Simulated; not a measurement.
Input and command of a calculation (plane waves; scalar-relativistic PAW potentials unless the input names others):

```yaml
crystal:
  lattice:
    - [4.2821848721, 0.0, 0.0]
    - [-2.141092436, 3.7084808829, 0.0]
    - [0.0, 0.0, 4.2090636883]
  atoms:
    - { symbol: Bi, position: [0.3333333333, 0.6666666667, 0.25] }
    - { symbol: Bi, position: [0.6666666667, 0.3333333333, 0.75] }
basis:
  ecutwfc: 500
kpoints:
  mp_grid: { grid: [12, 12, 10] }
hamiltonian:
  xc: r2scan
scf:
  occupations: { method: fermi_dirac, width: 0.3 }
  n_extra_bands: 0
  max_iter: 100
output:
  forces: true
  eigenvalues: true
  stress: true
```

```bash
dft run input.yaml --threads 1 --pin off --max-ram 2560MiB --backend cpu --events-out ev --progress --plain --runs-dir out
```

Problem. Will this input run?

Solution. The program refuses it, because of too few bands (scf.n_extra_bands: not typed → 0). Also changed, but not at fault: scf.occupations: {"method": "gaussian", "width": 0.1} → {"method": "fermi_dirac", "width": 0.3}. With the sound run's settings it is accepted.

Abridged log:
```
Error: inconsistent input (scf.n_extra_bands, scf.occupations.method): n_bands = 15 leaves no empty band above the 15 bands per channel that the deck's 30 electrons occupy, and the occupations search for the Fermi level (a smearing at a finite width, or tetrahedra): a level found among occupied bands alone can fill a metal as an insulator; raise scf.n_extra_bands until at least 16 bands are solved (omitted, it auto-derives to 21) (see scf.n_extra_bands in the input reference)
```